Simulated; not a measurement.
# NaFeO2 (R-3m): a series of runs

One crystal, NaFeO2, is run at these levels: PBE, LDA; tasks: single point, relaxation of cell and atoms.

Program: an electronic-structure code. These are calculated values, not measurements. Logs are shortened: lines on timing, memory, paths and dates and some standing lists are left out, and cuts for length are marked.

## 1. The crystal as given

Symmetry: R-3m, No. 166, trigonal system. Conventional cell: a = 3.018 Å, b = 3.018 Å, c = 16.011 Å, α = 90.00°, β = 90.00°, γ = 120.00°. Around Fe (site symmetry -3m) lie 6 O at 2.06 Å. Around Na (site symmetry -3m) lie 6 O at 2.35 Å. Around O (site symmetry 3m) lie 3 Fe at 2.06 Å and 3 Na at 2.35 Å.

The cell is a database's computed one.

## 2. Single point, PBE, collinear spin, ferromagnetic start

input.yaml

```yaml
crystal:
  lattice:
    - [1.5090029946, 0.8712232851, 5.337054717]
    - [-1.5090029946, 0.8712232851, 5.337054717]
    - [0.0, -1.7424465703, 5.337054717]
  atoms:
    - { symbol: Fe, position: [0.5, 0.5, 0.5], spin: 3.0 }
    - { symbol: Na, position: [0.0, 0.0, 0.0] }
    - { symbol: O, position: [0.23486116, 0.23486116, 0.23486116] }
    - { symbol: O, position: [0.76513884, 0.76513884, 0.76513884] }
hamiltonian:
  xc: pbe
  pseudopotentials: { kind: paw }
magnetization:
  spin_polarized: true
kpoints:
  mp_grid: { grid: [10, 10, 10] }
scf:
  occupations: { method: gaussian, width: 0.03 }
output:
  forces: true
  stress: true
  eigenvalues: true
```

Potentials or basis: built-in PAW.

The run is started by

```sh
> dft run input.yaml --threads 2 --pin off --max-ram 5632MiB --backend cpu --events-out ev --progress --plain --runs-dir out
```

What it wrote:

```text
Warning: RAYON_NUM_THREADS=2 ignored (pool sized by the plan → 2); use --threads N
basis.fft_grid_basis auto: the FFT boxes are laid along the combinations [[1, 0, -1], [0, 1, -1], [0, 0, 1]] of the cell's own vectors, 3.018, 3.018 and 5.614 Å long. The dense box has 24×24×40 points. Along the cell's own vectors, as sized, it would have 40×40×40, 2.78 times as many. Of the 12 symmetry operations that the crystal satisfies within crystal.symmetry.tolerance (time reversal apart; of a slab, those that keep its plane) the dense box along the cell's own vectors carries 12, and the one as laid loses 8 of those. basis.fft_grid_basis: typed keeps the cell's own vectors: state it where this run's energies or levels are differenced outside the engine with another run's, or held beside a run that keeps those vectors.
Engine: dft, x86_64-unknown-linux-gnu
Pseudopotentials: kind: paw
Pseudopotential: Fe, paw, valence charge 16, recommended cutoff 420 eV (normal), Fe.paw
Pseudopotential: Na, paw, valence charge 9, recommended cutoff 420 eV (normal), Na.paw
Pseudopotential: O, paw, valence charge 6, recommended cutoff 420 eV (normal), O.paw
Functional definition: PBE
  parameter kappa = 0.804
  parameter beta = 0.06672455060314922
  exchange = pbe_x(kappa = kappa, mu = beta*pi^2/3)
  correlation = pbe_c(beta = beta)
Crystal: 4 atoms, lattice volume = 42.099 Å³
Basis set: ecut = 420 eV, 809 PW (Γ), FFT grids on a1−a3, a2−a3, a3, exchange–correlation on 48×48×80 points (8 copies of the dense FFT grid, shifted against one another)
Bands: 24, of which v1, the nominal top of the filled ones, is band 19 counted from 1 (18 counted from 0)
Symmetry: 12 space group operations
Space group: R-3m (ITA 166), of the structure as read, at distance tolerance 3.5e-5 Å
Magnetic group: BNS 166.97 (UNI 1327), of the structure as read, at distance tolerance 3.5e-5 Å
k-points: 116 of 1000
Non-local potential: Fe, projectors of the file, l = 0: 3, l = 1: 2, l = 2: 3, l = 3: 1
Non-local potential: Na, projectors of the file, l = 0: 3, l = 1: 2, l = 2: 1
Non-local potential: O, projectors of the file, l = 0: 2, l = 1: 2, l = 2: 1
PAW form: soft (Blöchl's): semilocal exchange-correlation on the pseudo side does not see the compensation charge
PAW one-centre angular grid: Fe, 590 points (default); XC on 64 Gauss nodes
PAW one-centre angular grid: Na, 110 points (default); XC on 64 Gauss nodes
PAW one-centre angular grid: O, 110 points (default); XC on 64 Gauss nodes
Initial density: superposition of atomic densities (chi_scale 0.1, normalization cell, long waves kept (reshape's long-wave potential 0.11 eV rms))
Starting moments: Σ|m| = 3 μB on 1 of 4 sites
Initial wavefunctions: pseudopotential atomic-orbital guess
Functional: x = pbe(κ = 0.804, μ = 0.2195149727645171), c = pbe(β = 0.06672455060314922)
SCF iter   1: F=—  HF=-7102.576233 eV  |F-HF|=—  |Δ(HF+E_count)|=         —  Δρ=8.34e-2 (↑8.34e-2 ↓4.93e-2)  dr2=3.59e0  dr2_m=6.78e-1  M=3.467 μB ∫|m|=3.467 μB  β_m=0.30  ethr=3.10e-3  ⟨swp⟩=5.0  Hψ=21427  notcnv=0
Mixer restart at iter 1: flushing history
preconditioner: auto → Kerker (q_TF=auto, 2.670 Å⁻¹)  [metal: Δε(μ)=0.002 eV  Ē_g=15.572 eV  σ=0.030 eV  W_gap=0.04  n_scr=16 (ndim 8)  ℏωp=29.7 eV  f_vac=0.000  D(μ)=4.56/eV (n_scr^D=60)]
spin=Collinear: Kerker preconditioning applied to the charge; magnetization (m = ρ↑ − ρ↓) channel mixes plain (no charge-response kernel on spin).
SCF iter   2: F=—  HF=-7102.573069 eV  |F-HF|=—  |Δ(HF+E_count)|=   3.16e-3  Δρ=7.47e-2 (↑7.47e-2 ↓7.15e-2)  dr2=1.10e0  dr2_m=1.85e0  M=4.367 μB ∫|m|=4.367 μB  β_m=0.65  ethr=3.10e-3  ⟨swp⟩=3.1  Hψ=12477  notcnv=0  defer=313
SCF iter   3: F=—  HF=-7102.362396 eV  |F-HF|=—  |Δ(HF+E_count)|=   2.11e-1  Δρ=5.08e-2 (↑4.35e-2 ↓5.08e-2)  dr2=6.30e-1  dr2_m=7.86e-1  M=4.799 μB ∫|m|=4.799 μB  β_m=0.82  ethr=2.97e-3  ⟨swp⟩=2.3  Hψ=10675  notcnv=0  defer=318
SCF iter   4: F=—  HF=-7102.237555 eV  |F-HF|=—  |Δ(HF+E_count)|=   1.25e-1  Δρ=1.16e-2 (↑6.49e-3 ↓1.16e-2)  dr2=1.77e-1  dr2_m=1.37e-2  M=4.944 μB ∫|m|=4.946 μB  β_m=0.83  ethr=1.70e-3  ⟨swp⟩=2.1  Hψ=7258  notcnv=0  defer=318
SCF iter   5: F=—  HF=-7102.206956 eV  |F-HF|=—  |Δ(HF+E_count)|=         —  Δρ=5.34e-3 (↑5.34e-3 ↓4.02e-3)  dr2=3.82e-2  dr2_m=4.91e-3  M=4.928 μB ∫|m|=4.932 μB  β_m=0.83  ethr=4.79e-4  ⟨swp⟩=2.8  Hψ=10085  notcnv=0  defer=312
Mixer restart at iter 5: flushing history
SCF iter   6: F=—  HF=-7102.200729 eV  |F-HF|=—  |Δ(HF+E_count)|=   6.23e-3  Δρ=1.91e-3 (↑1.74e-3 ↓1.91e-3)  dr2=1.82e-2  dr2_m=3.33e-4  M=4.925 μB ∫|m|=4.930 μB  β_m=0.91  ethr=1.03e-4  ⟨swp⟩=3.0  Hψ=9666  notcnv=0  defer=312
SCF iter   7: F=—  HF=-7102.197377 eV  |F-HF|=—  |Δ(HF+E_count)|=   3.35e-3  Δρ=2.40e-3 (↑1.34e-3 ↓2.40e-3)  dr2=6.18e-3  dr2_m=2.65e-4  M=4.916 μB ∫|m|=4.921 μB  β_m=0.91  ethr=4.93e-5  ⟨swp⟩=2.7  Hψ=9362  notcnv=0  defer=312
SCF iter   8: F=—  HF=-7102.195964 eV  |F-HF|=—  |Δ(HF+E_count)|=   1.41e-3  Δρ=1.56e-3 (↑1.56e-3 ↓9.70e-4)  dr2=2.09e-3  dr2_m=9.45e-5  M=4.913 μB ∫|m|=4.918 μB  β_m=0.84  ethr=1.67e-5  ⟨swp⟩=2.1  Hψ=10884  notcnv=0  defer=316
SCF iter   9: F=—  HF=-7102.195410 eV  |F-HF|=—  |Δ(HF+E_count)|=   5.54e-4  Δρ=4.13e-4 (↑2.08e-4 ↓4.13e-4)  dr2=1.37e-4  dr2_m=1.73e-5  M=4.912 μB ∫|m|=4.917 μB  β_m=0.82  ethr=5.64e-6  ⟨swp⟩=2.1  Hψ=9576  notcnv=0  defer=319
SCF iter  10: F=—  HF=-7102.195408 eV  |F-HF|=—  |Δ(HF+E_count)|=   1.86e-6  Δρ=2.62e-4 (↑9.03e-5 ↓2.62e-4)  dr2=5.64e-5  dr2_m=5.67e-6  M=4.912 μB ∫|m|=4.918 μB  β_m=0.91  ethr=3.72e-7  ⟨swp⟩=2.1  Hψ=6897  notcnv=0  defer=320
SCF iter  11: F=—  HF=-7102.195416 eV  |F-HF|=—  |Δ(HF+E_count)|=   8.06e-6  Δρ=7.10e-5 (↑4.78e-5 ↓7.10e-5)  dr2=2.52e-6  dr2_m=6.24e-7  M=4.912 μB ∫|m|=4.918 μB  β_m=0.95  ethr=1.53e-7  ⟨swp⟩=2.0  Hψ=7592  notcnv=0  defer=321
SCF iter  12: F=—  HF=-7102.195418 eV  |F-HF|=—  |Δ(HF+E_count)|=   2.14e-6  Δρ=3.41e-5 (↑1.93e-5 ↓3.41e-5)  dr2=8.68e-7  dr2_m=7.06e-8  M=4.912 μB ∫|m|=4.918 μB  β_m=0.98  ethr=6.82e-9  ⟨swp⟩=2.0  Hψ=8891  notcnv=0  defer=321
SCF iter  13: F=—  HF=-7102.195419 eV  |F-HF|=—  |Δ(HF+E_count)|=   4.69e-7  Δρ=9.73e-6 (↑9.73e-6 ↓6.68e-6)  dr2=7.69e-8  dr2_m=5.55e-9  M=4.912 μB ∫|m|=4.917 μB  β_m=0.99  ethr=2.35e-9  ⟨swp⟩=2.0  Hψ=8701  notcnv=0  defer=321
SCF iter  14: F=-7102.195419 eV  HF=-7102.195419 eV  |F-HF|=8.39e-10  |Δ(HF+E_count)|=   8.10e-8  Δρ=6.16e-6 (↑2.33e-6 ↓6.16e-6)  dr2=1.52e-8  dr2_m=4.46e-9  M=4.912 μB ∫|m|=4.917 μB  ethr=2.08e-10  ⟨swp⟩=4.6  Hψ=21052  notcnv=0
SCF 1 converged in 14 iterations: F = -7102.195419 eV  dr2 = 1.52e-8
SCF converged after 14 iterations
Magnetization: 4.9121 μB (20.9561 up, 16.0439 down)
Absolute magnetization: 4.9175 μB (∫|ρ↑−ρ↓|, with the PAW one-centre terms)
Spin contamination: 0.0079 ħ² per cell (⟨S²⟩ above its minimum at these occupations)
Per-site moments (μB) at R_I (Å): [(3.7890473728546765, 0.848217481533292), (0.00942991641652086, 0.969327456083251), (0.36834209223641295, 0.8482174815332924), (0.3683420922364134, 0.848217481533292)]
Free energy (F): -7102.195419 eV
Harris-Foulkes:  -7102.195419 eV  (|F-HF|=8.39e-10)
Internal energy: -7102.194780 eV  (E = F + TS)
E sigma→0 (E₀):  -7102.195099 eV
Entropy (-TS):   -0.000639 eV (-0.160 meV/atom)
Fermi energy:    9.590902 eV
--- Per-component energies (eV) ---
  E_band       = -517.480915
  E_kinetic    = 808.690278
  E_local      = -4496.137972  (includes V_loc(G=0)·N_el)
  E_nonlocal   = 438.498559
  E_hartree    = 1764.067819
  E_xc         = -302.450967
  E_vxc        = -387.519283  (∫ρ·V_xc dr)
  E_paw        = -1946.369477  (= ΣΔE_a)
  E_vpaw       = -409.161052  (= ΣTr[D̂ρ^β])
  E_aug_tail   = 0.005455  (compensation charges beyond the density's cutoff)
  E_ewald      = -3368.498473
  E_smearing   = -0.000639  (= −TS)
  E_closure    = 0.000000  (closes the sum)
  Σ components = -7102.195419   (vs F -7102.195419, Δ=0.00e0)
--- Forces (eV/Å), atoms counted from 1 ---
  atom   1  Fe     0.00000000     0.00000000    -0.00000000
  atom   2  Na    -0.00000000     0.00000000    -0.00000000
  atom   3  O      0.00000000    -0.00000000     0.18792237
  atom   4  O      0.00000000     0.00000000    -0.18792237
  max |Σ_I F_I| component: 2.78e-17 eV/Å
--- Stress (GPa, compression-positive) ---
        5.477878       0.000000       0.000000
        0.000000       5.477878      -0.000000
        0.000000      -0.000000       5.611692
  P = ⅓ Tr σ = 5.5225 GPa (55.225 kbar)
--- Band table (eV; the first three rows and the last of 232) ---
  k-point 0 ↑: bands = ["-81.1650", "-47.1588", "-47.1316", "-47.1316", "-41.0266", "-13.0264", "-12.8735", "-12.8735", "-9.5353", "-8.1518", "2.8362", "3.7209", "3.7209", "5.5415", "5.5415", "6.7518", "7.3251", "7.5174", "7.5174", "9.6109", "9.6109", "12.6374", "16.4223", "18.6626"]
  k-point 1 ↑: bands = ["-81.1646", "-47.1582", "-47.1358", "-47.1326", "-41.0245", "-13.0156", "-12.9012", "-12.8783", "-9.4368", "-8.1576", "2.9764", "3.6693", "3.7846", "5.3908", "5.4514", "6.5816", "7.3162", "7.4255", "7.5372", "9.3165", "9.5587", "13.1472", "16.8529", "18.7471"]
  k-point 2 ↑: bands = ["-81.1636", "-47.1566", "-47.1466", "-47.1353", "-41.0188", "-12.9887", "-12.9693", "-12.8908", "-9.1745", "-8.1700", "3.3029", "3.6319", "3.9369", "4.8130", "5.2946", "6.2670", "7.1657", "7.4243", "7.4853", "8.7613", "9.4698", "14.3195", "17.7488", "19.0180"]
  k-point 115 ↓: bands = ["-76.4138", "-42.5310", "-42.4856", "-42.4856", "-41.0181", "-13.0223", "-12.8652", "-12.8652", "-8.6967", "-7.7758", "4.6870", "5.7782", "5.7782", "6.6434", "8.0845", "8.0845", "9.7346", "9.7346", "10.4166", "12.2706", "12.2706", "15.3453", "15.6032", "18.8915"]
```

It took 5.2 s on 2 threads of Intel Xeon 6975P-C (Granite Rapids), shared host; peak memory 0.51 GiB.

Results:

```yaml
Free_energy: -7102.1954 eV
Pressure: 5.5 GPa
Largest_force: 0.188 eV/Å
Band_gap_on_the_k_mesh: none (metal or under the smearing width)
Net_moment: 4.91 μB per cell
Absolute_moment: 4.92 μB per cell
Site_moments: Fe +3.79; Na +0.01; O +0.37 μB
```

Forces in eV/Å, atoms in the order of the input:
```
Fe   0.000  0.000  0.000
Na   0.000  0.000  0.000
O    0.000  0.000  0.188
O    0.000  0.000 -0.188
```

Stress tensor (GPa, compression positive):
```
5.48 0.00 0.00
0.00 5.48 0.00
0.00 0.00 5.61
```

Levels at points of the mesh, in eV from the Fermi level:
Spin up:
```csv
k point,band 18,band 19,band 20,band 21,band 22,band 23,band 24
"(0.00, 0.00, 0.00)",-2.07,-2.07,0.02,0.02,3.05,6.83,9.07
"(0.00, 0.00, -0.50)",-3.23,-2.94,-0.63,-0.09,8.32,8.43,9.36
"(0.00, -0.50, -0.50)",-3.09,-3.03,-0.41,-0.07,6.82,8.84,9.35
"(-0.50, -0.50, -0.50)",-2.14,-2.14,0.08,0.08,5.11,5.33,8.87
```
Spin down:
```tsv
k point	band 13	band 14	band 15	band 16	band 17	band 18	band 19	band 20
(0.00, 0.00, 0.00)	-3.84	-1.65	-1.44	-1.44	0.14	0.14	0.78	2.63
(0.00, 0.00, -0.50)	-3.56	-3.56	-2.80	-2.61	0.03	0.78	0.95	2.31
(0.00, -0.50, -0.50)	-3.56	-3.28	-2.62	-2.49	-0.10	0.78	0.94	2.45
(-0.50, -0.50, -0.50)	-3.81	-2.95	-1.51	-1.51	0.14	0.14	0.83	2.68
```

Caveat: the pressure holds a Pulay correction of +0.6 GPa for the finite cutoff; a cell with one magnetic atom can't hold antiferromagnetic order, which such compounds often take; semilocal functionals often make such compounds metallic where correlation or magnetic order opens a gap, which also shifts bond lengths.

## 3. Relaxation of cell and atoms, LDA, collinear spin, ferromagnetic start

input.yaml: that of step 2 with these lines changed.

```diff
@@ -11,3 +11,3 @@
 hamiltonian:
-  xc: pbe
+  xc: lda
   pseudopotentials: { kind: paw }
@@ -16,5 +16,5 @@
 kpoints:
-  mp_grid: { grid: [10, 10, 10] }
+  mp_grid: { grid: [7, 7, 7] }
 scf:
-  occupations: { method: gaussian, width: 0.03 }
+  occupations: { method: fermi_dirac, width: 0.05 }
 output:
@@ -23 +23,9 @@
   eigenvalues: true
+  write_density: true
+  write_potential: true
+  elf: true
+  volumetric_format: npy
+relax:
+  f_tol: 0.01
+  max_steps: 40
+  cell: { stress_tol: 0.05 }
```

Potentials or basis: built-in PAW.

The run is started by

```sh
> dft run input.yaml --threads 2 --pin off --max-ram 5632MiB --backend cpu --events-out ev --progress --plain --runs-dir out
```

Run time: 39 s. Hardware: 2 threads of Arm Neoverse V1, shared host; peak memory 0.38 GiB.

Results (log left out):

```
Free energy                            : -6998.0585 eV
Relaxed volume                         : 8.95 Å³/atom
Relaxed cell                           : a = 5.337 Å, b = 5.337 Å, c = 5.337 Å, α = 31.02°, β = 31.02°, γ = 31.02°
Space group after relaxing (to 0.05 Å) : R-3m (No. 166)
Energy gained by relaxing              : 173.9 meV/atom
Ionic steps                            : 9
Pressure after relaxing                : 0.0 GPa
Net moment                             : 1.00 μB per cell
Absolute moment                        : 1.02 μB per cell
Site moments                           : Fe +0.85; Na +0.00; O +0.03 μB
```

Step by step:
```
step  energy change (eV)  largest force (eV/Å)  volume (Å³)
   1              0.0000                0.5031        42.10
   2             -0.0794                0.4247        40.71
   3             -0.6199                0.9029        37.57
   4             -0.7064                0.1794        36.28
   5             -0.7121                0.0132        35.95
   6             -0.7121                0.0011        35.97
   7             -0.6955                0.0056        35.97
   8             -0.6968                0.0013        35.82
   9             -0.6957                0.0016        35.82
```

Final structure:
```xyz
4
Lattice="1.4272 0.8240 5.0761 -1.4272 0.8240 5.0761 0.0000 -1.6480 5.0761" Properties=species:S:1:pos:R:3 pbc="T T T"
Fe    0.0000    0.0000    7.6142
Na    0.0000    0.0000    0.0000
O     0.0000    0.0000    3.5137
O     0.0000    0.0000   11.7148
```

Levels at points of the mesh, in eV from the Fermi level:
Spin up:
| k point | band 17 | band 18 | band 19 | band 20 | band 21 | band 22 |
| --- | --- | --- | --- | --- | --- | --- |
| (0.00, 0.00, 0.00) | -1.80 | -1.80 | -0.87 | 1.71 | 1.71 | 3.31 |
Spin down:
| k point | band 16 | band 17 | band 18 | band 19 | band 20 | band 21 |
| --- | --- | --- | --- | --- | --- | --- |
| (0.00, 0.00, 0.00) | -3.04 | -0.97 | -0.97 | 0.12 | 2.23 | 2.23 |

Caveat: the plane-wave basis is chosen anew once the cell has moved, so the energies of steps on either side of that aren't comparable; the pressure holds a Pulay correction of +1.0 GPa for the finite cutoff; a cell with one magnetic atom can't hold antiferromagnetic order, which such compounds often take; the PAW data sets come from PBE, with cores solved anew for the run's functional, which leaves a small shift of forces and pressure.

## 4. Relaxation of cell and atoms, LDA, collinear spin, ferromagnetic start, target pressure 2 GPa, at which the enthalpy is minimised

input.yaml: that of step 3 with these lines changed.

```diff
@@ -23,6 +23,2 @@
   eigenvalues: true
-  write_density: true
-  write_potential: true
-  elf: true
-  volumetric_format: npy
 relax:
@@ -30,2 +26,2 @@
   max_steps: 40
-  cell: { stress_tol: 0.05 }
+  cell: { stress_tol: 0.05, p_target: 2.0 }
```

The run is started by

```sh
> dft run input.yaml --threads 2 --pin off --max-ram 5632MiB --backend cpu --events-out ev --progress --plain --runs-dir out
```

Run time: 30 s. Hardware: 2 threads of Arm Neoverse V1, shared host; peak memory 0.38 GiB.

The run converged. Its results:

```
Free energy                                            : -6998.0556 eV
Relaxed volume                                         : 8.85 Å³/atom
Relaxed cell                                           : a = 5.310 Å, b = 5.310 Å, c = 5.310 Å, α = 31.08°, β = 31.08°, γ = 31.08°
Space group after relaxing (to 0.05 Å)                 : R-3m (No. 166)
Energy change on relaxing (the enthalpy is what falls) : -173.2 meV/atom
Ionic steps                                            : 9
Pressure after relaxing                                : 2.0 GPa
Net moment                                             : 1.00 μB per cell
Absolute moment                                        : 1.02 μB per cell
Site moments                                           : Fe +0.85; Na +0.00; O +0.03 μB
```

The path:
```csv
step,energy change (eV),largest force (eV/Å),volume (Å³)
1,0.0000,0.5031,42.10
2,-0.2198,1.8196,40.35
3,-0.6888,0.1887,36.66
4,-0.7093,0.2031,35.50
5,-0.7121,0.0347,35.59
6,-0.7119,0.0015,35.55
7,-0.6947,0.0061,35.55
8,-0.6941,0.0003,35.39
9,-0.6928,0.0000,35.39
```

Final structure:
```xyz
4
Lattice="1.4224 0.8212 5.0492 -1.4224 0.8212 5.0492 0.0000 -1.6424 5.0492" Properties=species:S:1:pos:R:3 pbc="T T T"
Fe    0.0000    0.0000    7.5738
Na    0.0000    0.0000    0.0000
O     0.0000    0.0000    3.5010
O     0.0000    0.0000   11.6467
```

Levels at points of the mesh, in eV from the Fermi level:
Spin up:
| k point | band 17 | band 18 | band 19 | band 20 | band 21 | band 22 |
| --- | --- | --- | --- | --- | --- | --- |
| (0.00, 0.00, 0.00) | -1.81 | -1.81 | -0.88 | 1.72 | 1.72 | 3.44 |
Spin down:
```csv
k point,band 15,band 16,band 17,band 18,band 19,band 20,band 21,band 22
"(0.00, 0.00, 0.00)",-3.05,-3.05,-0.99,-0.99,0.11,2.24,2.24,3.50
```

Caveat: the volume moved by over 15 %; the plane-wave basis is chosen anew once the cell has moved, so the energies of steps on either side of that aren't comparable; the pressure holds a Pulay correction of +1.0 GPa for the finite cutoff; a cell with one magnetic atom can't hold antiferromagnetic order, which such compounds often take; the PAW data sets come from PBE, with cores solved anew for the run's functional, which leaves a small shift of forces and pressure.

## 5. Overview

```csv
task,level,cell,k mesh,smearing,target pressure (GPa),pressure (GPa),moment (μB)
single point,PBE,as given,10 × 10 × 10,gaussian 0.03 eV,-,5.5,4.91
relaxation of cell and atoms,LDA,relaxed,7 × 7 × 7,fermi-dirac 0.05 eV,-,0.0,1.00
relaxation of cell and atoms,LDA,relaxed to 2 GPa,7 × 7 × 7,fermi-dirac 0.05 eV,2,2.0,1.00
```

Alike in all rows: potentials or basis built-in PAW; spin collinear, ferromagnetic start; cutoff (eV) 420.

Caveats: a cell with one magnetic atom can't hold antiferromagnetic order, which such compounds often take; the plane-wave basis is chosen anew once the cell has moved, so the energies of steps on either side of that aren't comparable (some runs); the PAW data sets come from PBE, with cores solved anew for the run's functional, which leaves a small shift of forces and pressure (some runs); semilocal functionals often make such compounds metallic where correlation or magnetic order opens a gap, which also shifts bond lengths (some runs); the volume moved by over 15 % (some runs).

Absolute energies hang on the potentials; compare differences alone.
